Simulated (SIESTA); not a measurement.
NbRu3 under changes of volume

One of the cells (15.028 Å³/atom); the others are scaled copies at fixed shape and fractional positions:

```
Ru Nb
1.0
     2.77506    0.00000    0.00000
    -1.38753    2.40327    0.00000
     0.00000    0.00000    9.01327
Ru Nb
3 1
Direct
  0.33333 0.66667 0.23509
  0.33333 0.66667 0.76491
  0.00000 0.00000 0.00000
  0.00000 0.00000 0.50000
```

The cell comes from a database or a generator and needn't be the stable form of this composition.

* Program: SIESTA 5.4.2
* Functional: LDA
* Potentials or basis: PseudoDojo 0.4 standard (LDA files)
* Basis: DZP (energy shift 0.003 Ry; two zetas on semicore shells)
* Grid cutoff: 800 Ry
* Energy shift: 0.003 Ry
* k mesh: 11 × 11 × 3
* Occupations: fermi-dirac, width 0.05 eV
* Spin: no spin polarisation

```csv
volume (Å³/atom),energy over the lowest point (meV/atom),pressure (GPa),largest force (eV/Å)
14.126,0.00,3.1,0.109
14.427,0.50,-3.3,0.004
14.727,?,?,?
15.028,34.17,-14.0,0.164
15.328,64.91,-18.4,0.230
15.629,103.52,-22.4,0.295
15.930,149.07,-25.9,0.348
```

Task: What does the run at 14.727 Å³/atom give?

Result: Energy over the lowest point 12.31 meV/atom; pressure -9.1 GPa; largest force 0.086 eV/Å.

Worked out: A Birch-Murnaghan fit of order 3 (a polynomial in V^(-2/3)) to the other rows has its minimum at 14.26 Å³/atom with B0 = V·E''(V) = 307 GPa and B' = 4.9 at fixed shape and positions, which overstates the stiffness. It gives 12.30 meV/atom at 14.727 Å³/atom, against the run's 12.31, and -dE/dV = -9.1 GPa, against -9.1.

Energies are extrapolated to zero smearing.

Caveats: the basis of atomic orbitals isn't converged, which shifts pressures, moduli and gaps.

Run times: 7 timed runs behind this (LDA single point; inputs of 4 atoms) took 2.6 to 3.4 min of wall time each (median 3.1 min), on one thread of Intel Xeon 6975P-C (Granite Rapids). Launch command of the longest: `siesta < NbRu3.fdf > NbRu3.out 2>&1`. The hosts were shared with other jobs, which can slow a run.
